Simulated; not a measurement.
# LiTaO3 (R3c): notebook

The runs below take LiTaO3 through density of states, with PBE+U.

Program: an electronic-structure code. These are calculated values, not measurements. Logs are shortened: lines on timing, memory, paths and dates and some standing lists are left out, and cuts for length are marked.

## (1) Starting point

It takes space group R3c (No. 161, trigonal). The conventional cell has a = 5.154 Å, b = 5.154 Å, c = 13.783 Å, α = 90.00°, β = 90.00°, γ = 120.00°. Ta (site symmetry 3) is surrounded by 6 O at 1.91 to 2.07 Å. O (site symmetry 1) has 2 Ta at 1.91 to 2.07 Å and 1 Li at 2.04 Å as nearest neighbours. Li (site symmetry 3) is surrounded by 6 O at 2.04 to 2.31 Å.

## (2) Density of states, PBE+U

Input file input.yaml:

```yaml
crystal:
  lattice:
    - [2.577, 1.4878316437, 4.5943333333]
    - [-2.577, 1.4878316437, 4.5943333333]
    - [0.0, -2.9756632874, 4.5943333333]
  atoms:
    - { symbol: Ta, position: [0.4991, 0.4991, 0.4991] }
    - { symbol: Ta, position: [0.9991, 0.9991, 0.9991] }
    - { symbol: O, position: [0.1363, 0.77357, 0.38073] }
    - { symbol: O, position: [0.77357, 0.38073, 0.1363] }
    - { symbol: O, position: [0.38073, 0.1363, 0.77357] }
    - { symbol: O, position: [0.88073, 0.27357, 0.6363] }
    - { symbol: O, position: [0.6363, 0.88073, 0.27357] }
    - { symbol: O, position: [0.27357, 0.6363, 0.88073] }
    - { symbol: Li, position: [0.2192, 0.2192, 0.2192] }
    - { symbol: Li, position: [0.7192, 0.7192, 0.7192] }
hamiltonian:
  xc: pbe
  pseudopotentials: { kind: paw }
  hubbard: { sites: [{ species: Ta, l: d, u_eff: 3.0 }] }
kpoints:
  mp_grid: { grid: [5, 5, 5] }
scf:
  occupations: { method: fermi_dirac, width: 0.05 }
  n_extra_bands: 25
output:
  forces: true
  stress: true
  eigenvalues: true
  dos: { projected: false, de: 0.05, nscf_kmesh: { grid: [8, 8, 8] } }
  write_density: true
  write_potential: true
  elf: true
  volumetric_format: npy
```

Potentials or basis: built-in PAW.

Started as:

```console
> dft run input.yaml --threads 4 --pin off --max-ram 11264MiB --backend cpu --events-out ev --progress --plain --runs-dir out
```

The program printed:

```text
Warning: RAYON_NUM_THREADS=4 ignored (pool sized by the plan → 4); use --threads N
Ta: projections on atomic orbitals take those of the free atom [Kr 4d10 4f14] 5s2 5p6 5d3 6s2, of charge +0.00 (hamiltonian.pseudopotentials.projection_atoms); the dataset's partial waves leave at most 6.0e-5 of an orbital's norm unspanned inside its sphere
O: projections on atomic orbitals take those of the free atom [He] 2s2 2p4, of charge +0.00 (hamiltonian.pseudopotentials.projection_atoms); the dataset's partial waves leave at most 1.9e-8 of an orbital's norm unspanned inside its sphere
Li: projections on atomic orbitals take those of the free atom 1s2 2s1, of charge +0.00 (hamiltonian.pseudopotentials.projection_atoms); the dataset's partial waves leave at most 8.9e-11 of an orbital's norm unspanned inside its sphere
scf.n_extra_bands = 25 over 34 filled bands (N_el = 68.0): the run solves 59 bands
Engine: dft, aarch64-unknown-linux-gnu
Pseudopotentials: kind: paw
Pseudopotential: Ta, paw, valence charge 13, recommended cutoff 420 eV (normal), Ta.paw
Pseudopotential: O, paw, valence charge 6, recommended cutoff 420 eV (normal), O.paw
Pseudopotential: Li, paw, valence charge 3, recommended cutoff 420 eV (normal), Li.paw
Functional definition: PBE
  parameter kappa = 0.804
  parameter beta = 0.06672455060314922
  exchange = pbe_x(kappa = kappa, mu = beta*pi^2/3)
  correlation = pbe_c(beta = beta)
Crystal: 10 atoms, lattice volume = 105.692 Å³
Basis set: ecut = 420 eV, 2079 PW (Γ), exchange–correlation on 80×80×80 points (8 copies of the dense FFT grid, shifted against one another)
Bands: 59, of which v1, the nominal top of the filled ones, is band 34 counted from 1 (33 counted from 0)
Symmetry: 6 space group operations
Space group: R3c (ITA 161), of the structure as read, at distance tolerance 4.7e-5 Å
k-points: 19 of 125 (time reversal used)
Non-local potential: Ta, projectors of the file, l = 0: 3, l = 1: 2, l = 2: 2, l = 3: 1
Non-local potential: O, projectors of the file, l = 0: 2, l = 1: 2, l = 2: 1
Non-local potential: Li, projectors of the file, l = 0: 3, l = 1: 2, l = 2: 1
PAW form: soft (Blöchl's): semilocal exchange-correlation on the pseudo side does not see the compensation charge
PAW one-centre angular grid: Ta, 590 points (default); XC on 64 Gauss nodes
PAW one-centre angular grid: O, 110 points (default); XC on 64 Gauss nodes
PAW one-centre angular grid: Li, 110 points (default); XC on 64 Gauss nodes
Initial density: superposition of atomic densities (chi_scale 0.1, normalization cell, long waves of neutral atoms under a Hubbard term (reshape's long-wave potential 0.00 eV rms, cloud 2.36 Å wide))
Initial wavefunctions: pseudopotential atomic-orbital guess
Functional: x = pbe(κ = 0.804, μ = 0.2195149727645171), c = pbe(β = 0.06672455060314922)
SCF iter   1: F=—  HF=-23685.691750 eV  |F-HF|=—  |Δ(HF+E_count)|=         —  Δρ=7.93e-2  dr2=5.86e0  ethr=3.10e-3  ⟨swp⟩=5.8  Hψ=4901  notcnv=0  defer=39
preconditioner: auto → Resta (q_TF=auto, 2.535 Å⁻¹)  ε∞=3.1  [insulator: Δε(μ)=4.966 eV  Ē_g=17.457 eV  σ=0.050 eV  W_gap=1.00  n_scr=26 (ndim 8)  ℏωp=25.0 eV  f_vac=0.000  D(μ)=0.00/eV (n_scr^D=0)  ε∞_Penn≈3.1]
SCF iter   2: F=—  HF=-23684.639148 eV  |F-HF|=—  |Δ(HF+E_count)|=    1.05e0  Δρ=4.03e-2  dr2=8.33e-1  ethr=3.10e-3  ⟨swp⟩=2.0  Hψ=1851  notcnv=0  defer=355
SCF iter   3: F=—  HF=-23684.600759 eV  |F-HF|=—  |Δ(HF+E_count)|=   3.84e-2  Δρ=1.87e-2  dr2=2.57e-1  ethr=1.22e-3  ⟨swp⟩=2.0  Hψ=1225  notcnv=0  defer=355
SCF iter   4: F=—  HF=-23684.624598 eV  |F-HF|=—  |Δ(HF+E_count)|=   2.38e-2  Δρ=2.24e-3  dr2=4.10e-3  ethr=3.77e-4  ⟨swp⟩=2.7  Hψ=1417  notcnv=0  defer=355
SCF iter   5: F=—  HF=-23684.629025 eV  |F-HF|=—  |Δ(HF+E_count)|=   4.43e-3  Δρ=3.92e-4  dr2=1.79e-4  ethr=6.03e-6  ⟨swp⟩=2.0  Hψ=1153  notcnv=0  defer=355
SCF iter   6: F=—  HF=-23684.629302 eV  |F-HF|=—  |Δ(HF+E_count)|=   2.77e-4  Δρ=7.57e-5  dr2=6.03e-6  ethr=2.64e-7  ⟨swp⟩=2.0  Hψ=1374  notcnv=0  defer=355
SCF iter   7: F=—  HF=-23684.629322 eV  |F-HF|=—  |Δ(HF+E_count)|=   1.98e-5  Δρ=1.33e-5  dr2=2.08e-7  ethr=8.87e-9  ⟨swp⟩=2.0  Hψ=1540  notcnv=0  defer=355
SCF iter   8: F=-23684.629322 eV  HF=-23684.629322 eV  |F-HF|=1.36e-8  |Δ(HF+E_count)|=   3.14e-7  Δρ=3.50e-6  dr2=1.24e-8  ethr=1.47e-10  ⟨swp⟩=15.6  Hψ=8246  notcnv=0
SCF 1 converged in 8 iterations: F = -23684.629322 eV  dr2 = 1.24e-8
NSCF: frozen V_eff on 65 k-points
SCF converged after 8 iterations
Free energy (F): -23684.629322 eV
Harris-Foulkes:  -23684.629322 eV  (|F-HF|=1.36e-8)
Internal energy: -23684.629322 eV  (E = F + TS)
E sigma→0 (E₀):  -23684.629322 eV
Fermi energy:    9.991710 eV
--- Per-component energies (eV) ---
  E_band       = -586.934687
  E_kinetic    = 1827.627277
  E_local      = -3993.386898  (includes V_loc(G=0)·N_el)
  E_nonlocal   = 249.774297
  E_hartree    = 1397.481482
  E_xc         = -902.384867
  E_vxc        = -1002.145152  (∫ρ·V_xc dr)
  E_hubbard    = 6.007759  (on-site DFT+U / exact-exchange correction)
  E_vhub       = 3.571726  (the Hubbard potential's part of the band-sum identity)
  E_paw        = -17785.338677  (= ΣΔE_a)
  E_vpaw       = -467.355446  (= ΣTr[D̂ρ^β])
  E_aug_tail   = 0.015261  (compensation charges beyond the density's cutoff)
  E_ewald      = -4484.424955
  E_smearing   = -0.000000  (= −TS)
  E_closure    = -0.000000  (closes the sum)
  Σ components = -23684.629322   (vs F -23684.629322, Δ=0.00e0)
--- Forces (eV/Å), atoms counted from 1 ---
  atom   1  Ta     0.00000000     0.00000000     0.35729306
  atom   2  Ta     0.00000000     0.00000000     0.35729306
  atom   3  O     -0.32200238    -0.14153920    -0.10542245
  atom   4  O      0.03842465     0.34963184    -0.10542245
  atom   5  O      0.28357774    -0.20809264    -0.10542245
  atom   6  O     -0.03842465     0.34963184    -0.10542245
  atom   7  O     -0.28357774    -0.20809264    -0.10542245
  atom   8  O      0.32200238    -0.14153920    -0.10542245
  atom   9  Li    -0.00000000     0.00000000    -0.04105506
  atom  10  Li    -0.00000000    -0.00000000    -0.04105506
  max |Σ_I F_I| component: 5.87e-5 eV/Å
--- Stress (GPa, compression-positive) ---
        6.626845       0.000000       0.000000
        0.000000       6.626845      -0.000000
        0.000000      -0.000000       6.381026
  P = ⅓ Tr σ = 6.5449 GPa (65.449 kbar)
--- Band table (eV; the first three rows and the last of 19) ---
  k-point 0: bands = ["-59.5702", "-59.5659", "-34.8462", "-34.8429", "-26.2020", "-26.2020", "-26.1724", "-26.0929", "-26.0929", "-26.0444", "-9.5907", "-8.5847", "-8.5847", "-7.7012", "-7.5578", "-7.5578", "3.0897", "3.2368", "3.2368", "3.6836", "3.6836", "3.9115", "5.4729", "5.4729", "5.6795", "6.5233", "7.0747", "7.1938", "7.1938", "7.3520", "7.3520", "7.4877", "7.8228", "7.8228", "12.1029", "12.1029", "12.4078", "13.9525", "13.9525", "14.4841", "14.7476", "16.8324", "16.8324", "18.1894", "19.3506", "19.3506", "20.3972", "20.5514", "21.0563", "21.0563", "21.6229", "21.6229", "22.1329", "22.7029", "22.7029", "23.8129", "24.3125", "24.3125", "24.7807"]
  k-point 1: bands = ["-59.5698", "-59.5663", "-34.8459", "-34.8422", "-26.1927", "-26.1916", "-26.1597", "-26.1042", "-26.1034", "-26.0563", "-9.4215", "-8.5062", "-8.5014", "-7.8293", "-7.7279", "-7.6714", "3.2612", "3.3848", "3.4085", "3.8349", "3.9389", "4.1782", "5.1334", "5.3317", "5.3688", "6.4646", "6.7303", "6.8718", "7.1335", "7.3088", "7.4505", "7.5050", "7.6796", "7.7684", "12.2667", "12.2702", "12.6156", "13.9668", "14.0894", "14.2182", "15.3091", "16.6700", "16.8993", "18.5373", "19.1578", "19.1786", "20.0553", "20.0703", "20.8608", "21.0276", "21.3061", "21.5158", "22.3647", "23.1341", "23.5563", "23.6346", "24.3632", "25.2449", "25.2615"]
  k-point 2: bands = ["-59.5687", "-59.5674", "-34.8441", "-34.8421", "-26.1670", "-26.1644", "-26.1331", "-26.1308", "-26.1271", "-26.0877", "-8.9621", "-8.4049", "-8.2816", "-8.2094", "-7.9866", "-7.9432", "3.6710", "3.7743", "3.8178", "4.3418", "4.3752", "4.5275", "4.5611", "4.9772", "5.2206", "5.6268", "5.9728", "6.1174", "7.3413", "7.4086", "7.4369", "7.5164", "7.6124", "7.6923", "12.5868", "12.7538", "13.2234", "13.4953", "13.8319", "13.8569", "16.4398", "16.7735", "17.5573", "18.5582", "18.7410", "18.8770", "19.2815", "19.3656", "20.3407", "20.7454", "21.6562", "21.7728", "22.9981", "23.3757", "23.8132", "24.3499", "24.7878", "25.0682", "25.9866"]
  k-point 18: bands = ["-59.5677", "-59.5673", "-34.8431", "-34.8430", "-26.1916", "-26.1678", "-26.1500", "-26.1273", "-26.0970", "-26.0762", "-8.8622", "-8.7214", "-8.2088", "-8.1389", "-8.0129", "-7.8453", "3.2910", "3.7873", "3.8989", "4.4174", "4.4667", "4.5995", "4.9456", "5.1029", "5.3880", "5.6849", "5.9207", "6.2809", "6.8497", "6.8844", "7.3086", "7.4304", "7.4532", "7.6064", "12.9989", "13.0775", "13.4165", "13.6431", "13.8808", "13.9379", "16.5565", "17.0800", "17.3380", "17.7974", "17.9877", "18.3783", "20.1424", "20.3938", "20.8178", "21.2874", "21.2919", "21.7260", "23.0808", "23.5068", "23.8473", "24.3713", "24.7164", "25.0464", "25.8340"]
Occupation matrices written to <dir>
```

Run time: 9.9 s. Hardware: 4 threads of Arm Neoverse V2, shared host; peak memory 0.75 GiB.

Results:

```yaml
Free_energy: -23684.6293 eV
Pressure: 6.5 GPa
Largest_force: 0.367 eV/Å
Band_gap_on_the_k_mesh: 4.26 eV, indirect (least direct gap 4.28 eV)
```

Forces on the atoms (eV/Å):
```
Ta   0.000  0.000  0.357
Ta   0.000  0.000  0.357
O   -0.322 -0.142 -0.105
O    0.038  0.350 -0.105
O    0.284 -0.208 -0.105
O   -0.038  0.350 -0.105
O   -0.284 -0.208 -0.105
O    0.322 -0.142 -0.105
Li   0.000  0.000 -0.041
Li   0.000  0.000 -0.041
```

States per cell in windows of 1 eV (zero at the valence-band top; states under -8 eV left out):
| from (eV) | total |
| --- | --- |
| -8.0 | 0.00 |
| -7.0 | 0.00 |
| -6.0 | 0.00 |
| -5.0 | 6.00 |
| -4.0 | 6.09 |
| -3.0 | 6.38 |
| -2.0 | 6.55 |
| -1.0 | 10.98 |
| 0.0 | 0.00 |
| 1.0 | 0.00 |
| 2.0 | 0.00 |
| 3.0 | 0.00 |
| 4.0 | 3.81 |
| 5.0 | 4.64 |
| 6.0 | 3.55 |
| 7.0 | 0.37 |

Eigenvalues of the final occupation matrices:
```csv
site,spin,trace,eigenvalues
site 1,1,1.41,0.24 0.24 0.25 0.34 0.34
site 2,1,1.41,0.24 0.24 0.25 0.34 0.34
```

Caveat: odd divisions of the mesh miss points on the zone boundary, where band edges often lie, so the gap on the mesh can be too wide; the pressure holds a Pulay correction of +0.7 GPa for the finite cutoff; spin-orbit coupling is left out, which moves the levels of the heavy elements. A k mesh can miss the band edges.

[end of part 1 of 2]
